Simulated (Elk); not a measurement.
# TbMg: near-edge spectrum at the Mg K edge

```yaml
crystal:
  lattice:
    - [3.77800, 0.00000, 0.00000]
    - [0.00000, 3.77800, 0.00000]
    - [0.00000, 0.00000, 3.77800]
  atoms:
    - { symbol: Tb, position: [0.50000, 0.50000, 0.50000] }
    - { symbol: Mg, position: [0.00000, 0.00000, 0.00000] }
```

Atom numbers follow the list: Tb1, Mg2.

The cell comes from COD entry 1522842, which wasn't checked; take it as a given geometry.

Where the f shell is localised, expect the real compound to differ from this run without U.

Runs of this kind can end on a higher state of the open shell or of the magnetic order, so this needn't be the ground state of the method.

No spin–orbit coupling, which matters for the heavy atoms here.

All numbers below come from DFT, PBE, all-electron APW+lo, Dirac cores, scalar-relativistic bands in Elk 11.2.3 with local patches.

The runs use a Γ-centred 9×9×9 k mesh, Fermi–Dirac smearing of 0.272 eV, R·Kmax = 8 on the mean sphere radius, lmax = 10, spin-polarised from start moments Tb1 up, ending with a cell moment of 6.05 μB; Elk's stock basis has no local orbital for empty d or f shells, so empty levels can lie too high; no run of a second program bears this one out, and levels, gaps and moments can depend on Elk's basis and start.

The Mg 1s shell is put among the bands by a local orbital, and Im ε is summed over dipole transitions between independent particles: no core hole and no many-body shifts, Lorentzian width 0.27 eV, then smoothed by a Gaussian of σ = 0.45 eV. The mean is that of the xx, yy and zz components. Energies count from the threshold (the core level to the lowest empty state), 1255 eV on the Kohn–Sham scale; measured edges lie higher. Heights depend on the basis, and the smearing of the occupations adds weight just under the threshold. Peak positions grow less certain, by 1 to 2 eV, past some 12 eV over an onset, and fine ripples come from the finite k mesh.

Intensity scaled to 100 at the maximum of the mean:

```tsv
E − threshold (eV)	mean
-1.5	5
-0.8	11
-0.2	24
0.4	33
1.1	36
1.7	41
2.3	43
3.0	34
3.6	23
4.2	24
4.9	34
5.5	45
6.2	53
6.8	58
7.4	64
8.1	76
8.7	83
9.3	84
10.0	92
10.6	100
11.2	98
11.9	98
12.5	100
13.1	91
13.8	78
14.4	69
15.0	59
15.7	48
16.3	40
16.9	35
17.6	37
```

Q: List the distinct peaks of the mean spectrum (prominence of 5 units or more within this range), on the full energy grid.

A: 2.2 eV (44), 10.8 eV (100).

Cost: the Elk run behind this (2 atoms in its input) took 6.1 min on one thread (processor not recorded).
